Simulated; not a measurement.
**LuP5 (P2_1/m): a single-point run**

The task is a single-point run on LuP5 (P2_1/m). The structure is shown as the input types it.

Method: DFT r2SCAN, scalar-relativistic, plane waves, PAW.

1 further run of the same task is left out (it didn't finish).

## Step 1: The system as given

Symmetry: P2_1/m, No. 11, monoclinic system. The conventional cell has a = 4.910 Å, b = 9.293 Å, c = 5.292 Å, α = 90.00°, β = 102.49°, γ = 90.00°. Around Lu (site symmetry m) lie 8 P at 2.87 to 3.01 Å. Around P (site symmetry m) lie 2 P at 2.20 Å and 2 Lu at 2.89 to 3.01 Å. Around P (site symmetry 1) lie 4 P at 2.16 to 2.91 Å and 1 Lu at 2.87 Å. Around P (site symmetry 1) lie 2 P at 2.16 to 2.21 Å and 2 Lu at 2.92 to 2.95 Å.

Structure file:

```
Lu P
1.0
     4.91012    0.00000    0.00024
     0.00000    9.29279    0.00000
    -1.14483    0.00000    5.16718
Lu P
2 10
Direct
  0.99969 0.75000 0.34688
  0.00031 0.25000 0.65312
  0.27229 0.75000 0.88936
  0.72771 0.25000 0.11064
  0.61597 0.59340 0.95670
  0.38403 0.09340 0.04330
  0.38403 0.40660 0.04330
  0.61597 0.90660 0.95670
  0.71627 0.52810 0.59561
  0.28373 0.02810 0.40439
  0.28373 0.47190 0.40439
  0.71627 0.97190 0.59561
```

## Step 2: Running it

Contents of input.yaml:

```yaml
crystal:
  lattice:
    - [4.9101213303, 0.0, 0.0002383291]
    - [0.0, 9.2927923809, 0.0]
    - [-1.1448313155, 0.0, 5.1671839769]
  atoms:
    - { symbol: Lu, position: [0.9996857263, 0.75, 0.3468804565] }
    - { symbol: Lu, position: [0.0003142737, 0.25, 0.6531195435] }
    - { symbol: P, position: [0.2722915468, 0.75, 0.8893603585] }
    - { symbol: P, position: [0.7277084532, 0.25, 0.1106396415] }
    - { symbol: P, position: [0.6159732039, 0.593402562, 0.9567022251] }
    - { symbol: P, position: [0.3840267961, 0.093402562, 0.0432977749] }
    - { symbol: P, position: [0.3840267961, 0.406597438, 0.0432977749] }
    - { symbol: P, position: [0.6159732039, 0.906597438, 0.9567022251] }
    - { symbol: P, position: [0.7162717135, 0.5281046119, 0.5956079845] }
    - { symbol: P, position: [0.2837282865, 0.0281046119, 0.4043920155] }
    - { symbol: P, position: [0.2837282865, 0.4718953881, 0.4043920155] }
    - { symbol: P, position: [0.7162717135, 0.9718953881, 0.5956079845] }
basis:
  ecutwfc: 500
  ecutrho_ratio: 4
kpoints:
  mp_grid: { grid: [1, 1, 1] }
hamiltonian:
  xc: r2scan
scf:
  occupations: { method: gaussian, width: 0.05 }
  max_iter: 75
output:
  forces: true
  stress: true
```

The run is started by

```bash
$ dft run input.yaml --threads 4 --pin off --max-ram 8192MiB --backend cpu --events-out ev --progress --plain --runs-dir out
```

Q: Will this input give a usable result? If not, why, and what should change?

This run ends as converged. Convergence says nothing about whether the input makes sense.

Look at the input: kpoints.mp_grid.grid is [1, 1, 1]. Band dispersion is ignored when only one k-point is used.

The test: set kpoints.mp_grid.grid to [6, 4, 6].

Cost: of two timed runs behind this (inputs of 12 atoms), the shorter took 1.2 s of wall time and the longer 49 s, on 4 threads of AMD EPYC 9R45 (Zen 5). Of these: r2SCAN single point, 49 s. The hosts were shared, so the times are rough. The program was a development build.
